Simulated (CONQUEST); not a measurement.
## MoP under changes of volume

One of the cells (14.353 Å³/atom); the others are scaled copies at fixed shape and fractional positions:

```
Mo P
1.0
     3.19100    0.00000    0.00000
     0.00000    3.22300    0.00000
     0.00000    0.00000    5.58240
Mo P
2 2
Direct
  0.00000 0.00000 0.00000
  0.00000 0.50000 0.50000
  0.50000 0.00000 0.33333
  0.50000 0.50000 0.83333
```

```yaml
Program: CONQUEST 1.3
Functional: PBE
Potentials_or_basis: PseudoDojo NC PBE, DZP, grid of 32 × 32 × 60 points
k_mesh: 8 × 8 × 5
Occupations: fermi-dirac, width 0.05 eV
Spin: no spin polarisation
```

| volume (Å³/atom) | energy over the lowest point (meV/atom) | pressure (GPa) | largest force (eV/Å) |
| --- | --- | --- | --- |
| 13.492 | ? | ? | ? |
| 13.779 | 47.42 | 17.5 | 0.014 |
| 14.066 | 21.67 | 11.3 | 0.010 |
| 14.353 | 6.41 | 6.0 | 0.019 |
| 14.640 | 0.00 | 1.2 | 0.017 |
| 14.927 | 1.91 | -3.1 | 0.016 |
| 15.214 | 11.03 | -6.9 | 0.009 |

Problem. What does the run at 13.492 Å³/atom give?

Solution. Energy over the lowest point 84.38 meV/atom; pressure 23.8 GPa; largest force 0.018 eV/Å.

Worked out: A Birch-Murnaghan fit of order 3 (a polynomial in V^(-2/3)) to the other rows has its minimum at 14.71 Å³/atom with B0 = V·E''(V) = 226 GPa and B' = 4.9 at fixed shape and positions, which overstates the stiffness. It gives 84.60 meV/atom at 13.492 Å³/atom, against the run's 84.38, and -dE/dV = 24.2 GPa, against 23.8.

Energies are extrapolated to zero smearing.

Caveats: the basis of atomic orbitals isn't converged, which shifts pressures, moduli and gaps.

Run times: 7 timed runs behind this (PBE equation of state) took 72 s to 1.9 min of wall time each (median 86 s), on one thread of Intel Xeon 6975P-C (Granite Rapids). Launch command: `Conquest`. The hosts were shared with other jobs, which can slow a run.
